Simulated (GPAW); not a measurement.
# NiS (P6_3/mmc) in GPAW: single point with PBEsol

Aim: the single point of NiS with PBEsol.

All numbers are computed with GPAW 26.7.0; they aren't measurements. Logs are shortened: lines on timing, memory, paths and dates and some standing lists are left out, and cuts for length are marked. The log counts tension as positive stress, the text compression.

## 1. The crystal as given

It takes space group P6_3/mmc (No. 194, hexagonal). Conventional cell: a = 3.425 Å, b = 3.425 Å, c = 5.340 Å, α = 90.00°, β = 90.00°, γ = 120.00°. Ni (site symmetry -3m) is surrounded by 6 S at 2.39 Å and 2 Ni at 2.67 Å. S (site symmetry -6m2) has 6 Ni at 2.39 Å as nearest neighbours.

## 2. Single point, PBEsol, collinear spin, ferromagnetic start

File run.py:

```python
from ase import Atoms
from ase.dft.bandgap import bandgap
from ase.io import write
from ase.units import GPa
from gpaw import GPAW, PW, setup_paths

setup_paths.insert(0, '.')

atoms = Atoms(['Ni', 'Ni', 'S', 'S'],
              cell=[[3.425, 0.0, 0.0],
                    [-1.7125, 2.966137008, 0.0],
                    [0.0, 0.0, 5.34]],
              scaled_positions=[[0.0, 0.0, 0.5],
                                [0.0, 0.0, 0.0],
                                [0.6666666667, 0.3333333333, 0.75],
                                [0.3333333333, 0.6666666667, 0.25]],
              pbc=True)
atoms.set_initial_magnetic_moments([2.0, 2.0, 0.0, 0.0])

calc = GPAW(mode=PW(450),
            xc='PBEsol',
            kpts={'size': (7, 7, 4), 'gamma': True},
            occupations={'name': 'fermi-dirac', 'width': 0.05},
            nbands=39,
            maxiter=120,
            txt='gpaw.txt')
atoms.calc = calc
energy = atoms.get_potential_energy()
forces = atoms.get_forces()
stress = atoms.get_stress()
calc.write('gs.gpw')
write('result.traj', atoms)
print(f'Energy: {energy:.6f} eV')
print('Forces (eV/A):')
print(forces.round(4))
print('Stress (GPa):', (stress / GPa).round(3))
print('Moments:', calc.get_magnetic_moments().round(3))
print('Fermi level:', round(calc.get_fermi_level(), 4), 'eV')
print(f'Gap: {bandgap(calc)[0]:.4f} eV, direct: {bandgap(calc, direct=True)[0]:.4f} eV')
```

Potentials or basis: PAW data sets generated in the run's folder for this functional, pw.

The run is started by

```bash
$ gpaw-setup -f PBEsol Ni S
$ OMP_NUM_THREADS=1 python run.py
```

gpaw.txt:

```text
__  _  _
 | _ |_)|_||  |
 |__||  | ||/\| - 26.7.0

Input parameters:
  mode=PW(ecut=450.00000000000006),
  kpts=MonkhorstPack(size=(7, 7, 4), gamma=True),
  maxiter=120,
  nbands=39,
  occupations=Occupations(name='fermi-dirac', width=0.05),
  xc=XC(name='PBEsol')

Diagonalizing LCAO Hamiltonian
Converting LCAO to pw mode

            S

       NiS

       Ni

Atoms  # Å, Bohr magnetons
|   | symbol |         x |        y |        z |    initial magnetic moments |
|---|--------|-----------|----------|----------|-----------------------------|
| 0 |     Ni |  0.000000 | 0.000000 | 2.670000 | ( 0.0000,  0.0000,  2.0000) |
| 1 |     Ni |  0.000000 | 0.000000 | 0.000000 | ( 0.0000,  0.0000,  2.0000) |
| 2 |      S |  1.712500 | 0.988712 | 4.005000 | ( 0.0000,  0.0000,  0.0000) |
| 3 |      S | -0.000000 | 1.977425 | 1.335000 | ( 0.0000,  0.0000,  0.0000) |

Unit cell  # Å
| periodic |         x |        y |        z |  lengths |     angles |
|----------|-----------|----------|----------|----------|------------|
|      yes |  3.425000 | 0.000000 | 0.000000 | 3.425000 |  90.000000 |
|      yes | -1.712500 | 2.966137 | 0.000000 | 3.425000 |  90.000000 |
|      yes |  0.000000 | 0.000000 | 5.340000 | 5.340000 | 120.000000 |

Number of symmetries: 12
Symmetry operations  # r_c * U_cc + t_c -> r_c
|    | kind |            matrix            |
|----|------|------------------------------|
|  0 |  σ   |  1, 1, 0,  0,-1, 0,  0, 0, 1 |
|  1 |  S6  |  1, 1, 0, -1, 0, 0,  0, 0,-1 |
|  2 |  E   |  1, 0, 0,  0, 1, 0,  0, 0, 1 |
|  3 |  C2  |  1, 0, 0, -1,-1, 0,  0, 0,-1 |
|  4 |  C2  |  0, 1, 0,  1, 0, 0,  0, 0,-1 |
|  5 |  C3  |  0, 1, 0, -1,-1, 0,  0, 0, 1 |
|  6 |  S6  |  0,-1, 0,  1, 1, 0,  0, 0,-1 |
|  7 |  σ   |  0,-1, 0, -1, 0, 0,  0, 0, 1 |
|  8 |  σ   | -1, 0, 0,  1, 1, 0,  0, 0, 1 |
|  9 |  i   | -1, 0, 0,  0,-1, 0,  0, 0,-1 |
| 10 |  C3  | -1,-1, 0,  1, 0, 0,  0, 0, 1 |
| 11 |  C2  | -1,-1, 0,  0, 1, 0,  0, 0,-1 |

BZ-sampling:
  Number of BZ points: 196
  Number of IBZ points: 28

  Monkhorst-Pack size: [7, 7, 4]
  Monkhorst-Pack shift: [0.0, 0.0, 0.125]

K-points  # in reciprocal-cell coordinates
|     |                                coordinates |     weight |
|-----|--------------------------------------------|------------|
|   0 | (  0.00000000,   0.00000000,   0.00000000) | 0.00510204 |
|   1 | (  0.00000000,   0.00000000,   0.25000000) | 0.01020408 |
|   2 | (  0.00000000,   0.00000000,   0.50000000) | 0.00510204 |
|   3 | (  0.14285714,   0.00000000,  -0.25000000) | 0.03061224 |
|   4 | (  0.14285714,   0.00000000,   0.00000000) | 0.03061224 |
|   5 | (  0.14285714,   0.00000000,   0.25000000) | 0.03061224 |
|   6 | (  0.14285714,   0.00000000,   0.50000000) | 0.03061224 |
|   7 | (  0.28571429,  -0.14285714,   0.00000000) | 0.03061224 |
|   8 | (  0.28571429,  -0.14285714,   0.25000000) | 0.06122449 |
|   9 | (  0.28571429,  -0.14285714,   0.50000000) | 0.03061224 |
| ... |                                            |            |
|  27 | (  0.42857143,   0.42857143,   0.50000000) | 0.03061224 |

Plane wave coefficients: 1190
Cutoff: 450.00000000000006 eV

Spin-components: 2 (collinear spins)
Bands:           39
Projectors:      22
Spin-degeneracy: 1
Datatype:        complex128

Parallelization:
  kpt:    1
  domain: 1
  band:   1

Density:
  Valence electrons: 44.0
  Components: 2
  Grid points: [18 18 27]
  Charge: 0.0  # |e|

Potential:
  Grid points: [18 18 27]

species:
  Ni:
    name:    Nickel
    Z:       28.0
    valence: 16
    core:    12
    charge:  0.0  # [|e|]
    compensation charges:
      type: gauss
      rc: 0.36  # [Å]
      lmax: 2
    cutoffs:
      filter: 2.14  # [Å]
      core: 1.98  # [Å]
    projectors
    | kind |    occ | energy [eV] | rcut [Å] |
    |------|--------|-------------|----------|
    |   4s |  2.000 |      -5.661 |    1.164 |
    |   3p |  6.000 |     -71.261 |    1.207 |
    |   4p |  0.000 |      -1.193 |    1.207 |
    |   3d |  8.000 |      -8.901 |    1.138 |
    |    s |        |      21.550 |    1.164 |
    |    d |        |      18.310 |    1.138 |

    Using partial waves for Ni as LCAO basis

  S:
    name:    Sulfur
    Z:       16.0
    valence: 6
    core:    10
    charge:  0.0  # [|e|]
    compensation charges:
      type: gauss
      rc: 0.24  # [Å]
      lmax: 2
    cutoffs:
      filter: 1.77  # [Å]
      core: 1.66  # [Å]
    projectors
    | kind |    occ | energy [eV] | rcut [Å] |
    |------|--------|-------------|----------|
    |   3s |  2.000 |     -17.192 |    0.974 |
    |   3p |  4.000 |      -6.978 |    0.979 |
    |    s |        |      10.020 |    0.974 |
    |    p |        |      20.234 |    0.979 |
    |    d |        |       0.000 |    0.900 |

    Using partial waves for S as LCAO basis

Reference energy: -104345.576320  # eV

eigensolver:
  PPCG
  Converge bands: occupied
  niter=2

density mixing:
  MSR1-Mixer
  Pratt-step length: 0.05
  Maximum mixing coefficient: 0.75
  Old densities: 10
  SVD Regularization: 0.005
  Good broyden scale: 1.0
  Trust region scale: 1.0
  Backstep threshold: 4.0
  History deletion threshold: 6.0
  Fourier metric: weight=20.0, sigma=0.015

occupation numbers:
  Fermi-Dirac:
    width: 0.0500  # eV

poisson solver:
  ecut: 3600.0000000000005  # eV

xc functional:
  name: PBEsol with 2 nearest neighbor stencil

convergence criteria:
- Maximum [total energy] change in last 3 cyles: 0.0005 eV / valence electron
- Maximum integral of absolute [dens]ity change: 0.0001 electrons / valence electron
- Maximum integral of absolute [eigenst]ate change: 4e-08 eV^2 / valence electron
maximum number of iterations: 120

SCF iterations
|iter     | |      energy | eigst |  dens |  magmom |
|---------|-|-------------|-------|-------|---------|
|iter:   1| |  -25.467862 | +0.53 |       |  +4.0019|
|iter:   2| |  -25.224785 | -1.01 | -0.88 |  +3.8586|
|iter:   3| |  -25.313224 | -2.49 | -0.99 |  +3.1806|
|iter:   4| |  -25.621833 | -2.63 | -1.16 |  +2.0402|
|iter:   5| |  -26.117491 | -2.52 | -1.53 |  +0.8081|
|iter:   6| |  -25.841835 | -2.71 | -1.40 |  +0.8144|
|iter:   7| |  -25.838293 | -3.41 | -1.71 |  +0.4453|
|iter:   8| |  -25.853400c| -3.54 | -1.94 |  +0.2840|
|iter:   9| |  -25.859682c| -4.04 | -2.26 |  +0.0554|
|iter:  10| |  -25.859331c| -4.72 | -2.54 |  +0.0075|
|iter:  11| |  -25.859390c| -5.51 | -2.93 |  +0.0168|
|iter:  12| |  -25.859380c| -6.65 | -3.46 |  +0.0142|
|iter:  13| |  -25.859394c| -6.80 | -3.77 |  +0.0039|
|iter:  14| |  -25.859396c| -7.42c| -4.11c|  -0.0014|

Converged in 14 steps
Energy contributions relative to reference atoms: (reference = -104345.576320)

Energy contributions:
  Kinetic:          20.705074
  Coulomb:         -15.694696
  Zero:              0.277573
  External:          0.000000
  Xc:              -31.135586
  Entropy:          -0.023521
  Spinorbit:         0.000000
  ----------------------------
  Free energy:     -25.871157
  Extrapolated:    -25.859396

dipole moment: (-6.913958, -11.975326, -10.779715)  # |e|*Ang

Total magnetic moment: (0.000000, 0.000000, -0.001361)

Local magnetic moments
|        x |        y |         z |
|----------|----------|-----------|
| 0.000000 | 0.000000 |  0.005706 |  # Ni   0
| 0.000000 | 0.000000 | -0.006750 |  # Ni   1
| 0.000000 | 0.000000 | -0.000143 |  # S    2
| 0.000000 | 0.000000 | -0.000143 |  # S    3

Fermi level: 8.499
Eigenvalues  # (at kpt = [0.000, 0.000, 0.000])
| band index |      eig [eV] | occ [0-1] |      eig [eV] | occ [0-1] |
|------------|---------------|-----------|---------------|-----------|
|          0 |       -55.136 |     1.000 |       -55.136 |     1.000 |
|        ... |               |           |               |           |
|         14 |         6.222 |     1.000 |         6.221 |     1.000 |
|         15 |         6.222 |     1.000 |         6.221 |     1.000 |
|         16 |         6.957 |     1.000 |         6.957 |     1.000 |
|         17 |         6.957 |     1.000 |         6.957 |     1.000 |
|         18 |         7.079 |     1.000 |         7.079 |     1.000 |
|         19 |         7.080 |     1.000 |         7.079 |     1.000 |
[... 8 lines left out ...]
|         28 |        18.626 |     0.000 |        18.626 |     0.000 |
|         29 |        19.058 |     0.000 |        19.058 |     0.000 |
|        ... |               |           |               |           |
|         38 |        22.910 |     0.000 |        22.910 |     0.000 |

No gap
No difference between direct/indirect transitions

Forces  # eV/Ang
|        x |        y |        z |
|----------|----------|----------|
| -0.00000 |  0.00000 |  0.00000 |  # Ni   0
|  0.00000 |  0.00000 |  0.00000 |  # Ni   1
|  0.00000 | -0.00000 |  0.00049 |  # S    2
|  0.00000 |  0.00000 | -0.00049 |  # S    3

Stress tensor  # eV/Ang^3
|         x |         y |         z |
|-----------|-----------|-----------|
|  0.039813 | -0.000000 |  0.000000 |
| -0.000000 |  0.039813 | -0.000000 |
|  0.000000 | -0.000000 |  0.068375 |

# Writing to gs.gpw (mode='')
```

Run time: 57 s. Hardware: 1 thread of Intel Xeon 6975P-C (Granite Rapids), shared host; peak memory 0.19 GiB.

What came out:

```
Free energy            : -25.8712 eV
Pressure               : -7.9 GPa
Band gap on the k mesh : none (metal or under the smearing width)
Net moment             : 0.00 μB per cell
```

Stress tensor (GPa, compression positive):
```
 -6.38   0.00   0.00
  0.00  -6.38   0.00
  0.00   0.00 -10.95
```

Levels at points of the mesh, in eV from the Fermi level:
Spin up:
| k point | band 18 | band 19 | band 20 | band 21 | band 22 | band 23 | band 24 | band 25 | band 26 | band 27 |
| --- | --- | --- | --- | --- | --- | --- | --- | --- | --- | --- |
| (0.00, 0.00, 0.00) | -1.54 | -1.42 | -1.42 | -0.92 | -0.36 | 1.63 | 1.63 | 3.56 | 4.22 | 6.66 |
| (0.00, 0.00, 0.50) | -2.01 | -1.53 | -1.52 | 0.63 | 0.63 | 0.63 | 0.63 | 5.24 | 5.24 | 7.37 |
Spin down:
| k point | band 20 | band 21 | band 22 | band 23 | band 24 | band 25 |
| --- | --- | --- | --- | --- | --- | --- |
| (0.00, 0.00, 0.00) | -1.42 | -0.92 | -0.36 | 1.63 | 1.63 | 3.56 |
| (0.00, 0.00, 0.50) | -1.52 | 0.62 | 0.62 | 0.63 | 0.63 | 5.24 |

Caveat: the cutoff is short for stress and forces, so pressures can be off by a GPa or more; the starting moments collapsed, and a magnetic state may lie lower; the stock nickel data set gives pressures a few GPa off other programs.
